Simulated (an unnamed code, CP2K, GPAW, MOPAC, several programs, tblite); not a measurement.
## Many methods on one cell: ZrSeS (P3m1)

A 3-atom cell of ZrSeS (P3m1) from a materials database, relaxed with r2SCAN+rVV10 in the unnamed code, was computed with several methods. It is trigonal, P3m1 (No. 156); a = 3.731 Å, c = 6.027 Å in the conventional setting, 24.22 Å³ an atom. Around Zr lie 3 S at 2.56 Å and 3 Se at 2.69 Å; around Se lie 3 Zr at 2.69 Å; around S lie 3 Zr at 2.56 Å. No spin polarisation and no zero-point or thermal motion.

```
CELL_PARAMETERS angstrom
3.73077 0.00000 0.00000
-1.86539 3.23094 0.00000
0.00000 0.00000 6.02704
ATOMIC_POSITIONS crystal
Zr 0.66667 0.33333 0.01278
Se 0.33333 0.66667 0.74409
S 0.00000 0.00000 0.24313
```

Gaps and times are for a single point on this cell; volume and bulk modulus come from each method's own relaxation or energy curve at fixed shape, which is too stiff where a cell has free coordinates or axes. Times are rough, from shared hosts (Arm Neoverse V2), and each method has its own mesh and cell size. A double dagger marks a value from a curve with shape and coordinates held. PM7 (MOPAC) and PM6 (MOPAC): levels, charges or heat of formation failed a check of plausibility, so no values are given. PM6 (MOPAC), PM7 (MOPAC), GFN1-xTB (tblite), GFN2-xTB (tblite) treat a cluster of cells at its zone centre, which samples few k points: where these miss a band edge, the gap comes out too large for that reason alone. Gaps from k meshes are read at a limited set of points (mesh, symmetry points, PBE's band edges), so each method's own least gap may be somewhat smaller. xTB and the PM methods were fitted mostly to molecules, and can miss a solid's gap by electronvolts. Minimal bases can be far off for gaps. Curves at held shape can't give the bulk modulus of a layered or molecular crystal, so none is listed. GLLB-SC's gap includes the derivative discontinuity. d marks a direct gap, i an indirect one (no mark: not told apart), a dash a value that wasn't computed or didn't pass its checks.

```json
{"method": "light PBE (260 eV and a coarse mesh)", "kind": "light plane-wave", "gap (eV)": "0.60 i", "own volume (Å³/atom)": "–", "bulk modulus (GPa)": "–", "atoms computed": "3", "processor time": "1.6 s"}
{"method": "GFN1-xTB (tblite)", "kind": "tight binding", "gap (eV)": "0.51", "own volume (Å³/atom)": "23.69‡", "bulk modulus (GPa)": "–", "atoms computed": "54", "processor time": "–"}
{"method": "PBE/SZV (CP2K)", "kind": "small basis", "gap (eV)": "0.57 i", "own volume (Å³/atom)": "23.68‡", "bulk modulus (GPa)": "–", "atoms computed": "3", "processor time": "–"}
{"method": "GFN2-xTB (tblite)", "kind": "tight binding", "gap (eV)": "0.74", "own volume (Å³/atom)": "–", "bulk modulus (GPa)": "–", "atoms computed": "54", "processor time": "–"}
{"method": "PBE", "kind": "semilocal", "gap (eV)": "0.61 i", "own volume (Å³/atom)": "–", "bulk modulus (GPa)": "–", "atoms computed": "3", "processor time": "10 s"}
{"method": "r2SCAN", "kind": "semilocal", "gap (eV)": "0.93 i", "own volume (Å³/atom)": "–", "bulk modulus (GPa)": "–", "atoms computed": "3", "processor time": "22 s"}
{"method": "PBE/DZVP (CP2K)", "kind": "small basis", "gap (eV)": "0.60 i", "own volume (Å³/atom)": "24.55‡", "bulk modulus (GPa)": "–", "atoms computed": "3", "processor time": "–"}
{"method": "PM7 (MOPAC)", "kind": "semi-empirical", "gap (eV)": "–", "own volume (Å³/atom)": "–", "bulk modulus (GPa)": "–", "atoms computed": "54", "processor time": "–"}
{"method": "GLLB-SC (GPAW)", "kind": "model potential", "gap (eV)": "1.49", "own volume (Å³/atom)": "–", "bulk modulus (GPa)": "–", "atoms computed": "3", "processor time": "–"}
{"method": "PBE/single zeta (GPAW)", "kind": "small basis", "gap (eV)": "0.60 i", "own volume (Å³/atom)": "–", "bulk modulus (GPa)": "–", "atoms computed": "3", "processor time": "–"}
{"method": "PM6 (MOPAC)", "kind": "semi-empirical", "gap (eV)": "–", "own volume (Å³/atom)": "–", "bulk modulus (GPa)": "–", "atoms computed": "54", "processor time": "–"}
```

Against r2SCAN (0.93 eV) and with closed or daggered gaps left aside, the nearest gap at the points sampled is that of GFN2-xTB (tblite) (-0.19 eV) and the farthest that of GLLB-SC (GPAW) (+0.56 eV). r2SCAN is only a yardstick of convenience: semilocal gaps usually lie below measured ones, which GLLB-SC and hybrids aim to mend.

The runs are scalar-relativistic, without spin-orbit coupling.
